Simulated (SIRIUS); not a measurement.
Cd2TeSe:

```
CELL_PARAMETERS angstrom
4.49985 0.00000 0.00000
0.00000 4.49985 0.00000
0.00000 0.00000 6.32643
ATOMIC_POSITIONS crystal
Te 0.00000 0.00000 0.50000
Cd 0.00000 0.50000 0.23232
Cd 0.50000 0.00000 0.76768
Se 0.50000 0.50000 0.00000
```

The cell comes from a database or a generator and needn't be the stable form of this composition.

Base run:

```yaml
Program: SIRIUS 7.12.0
Functional: LDA
Potentials_or_basis: all-electron FP-LAPW
Cutoff: 167 eV
Basis: apw+lo standard
k_mesh: 6 × 6 × 4
Occupations: fermi-dirac, width 0.05 eV
Spin: no spin polarisation
```

Its results: band gap on the k mesh 0.19 eV, direct; largest force 0.031 eV/Å.

**Question.** The run is repeated on the same cell with these changes: functional from LDA to PBEsol. What comes out?

**Answer.** Band gap on the k mesh 0.34 eV, direct; largest force 0.013 eV/Å.

Caveats: spin-orbit coupling is left out, which moves the levels of the heavy elements.

Wall times with 4 atoms in the input: PBEsol band structure, 8.7 min; LDA band structure, 8.7 min. They ran on one thread of Arm Neoverse V1. Each time covers all that its run computed. The hosts were shared, so the times are rough.
